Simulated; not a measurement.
Theory: DFT r2SCAN, scalar-relativistic, plane waves, PAW. Settings: cutoff 500 eV, Γ-centred meshes no coarser than 0.19 Å⁻¹ for metals and 0.3 Å⁻¹ for insulators (2π included), Gaussian smearing.

Temperature and zero-point effects are left out. The comparison covers the computed candidates alone. For metals, differences of a few meV/atom aren't resolved. No run is spin-polarised.

21 distinct structures were compared, and only named types are asked about.

(1) Which is lower for Si, the lonsdaleite or the simple hexagonal structure, and by how much?

(2) Which is lower for Si, the beta-tin or the alpha-gallium structure, and by how much?

(3) Which is lower for Si, the simple hexagonal or the beta-tin structure, and by how much?

Answers

(1) The lonsdaleite structure, by 426 meV/atom. It takes 20.2 Å³/atom against 14.9.

(2) The beta-tin structure, by 33 meV/atom. It takes 15.2 Å³/atom against 16.8.

(3) The beta-tin structure, by 13 meV/atom. It takes 15.2 Å³/atom against 14.9.

Cost: 53 of the runs behind this (r2SCAN cell relaxation) needed 0.68 s to 5.6 min of wall time each (median 9 s), on 1 to 8 threads of various AMD EPYC, Arm Neoverse and Intel Xeon processors (where recorded). Some hosts were shared, so the times are rough. The program was a development build.
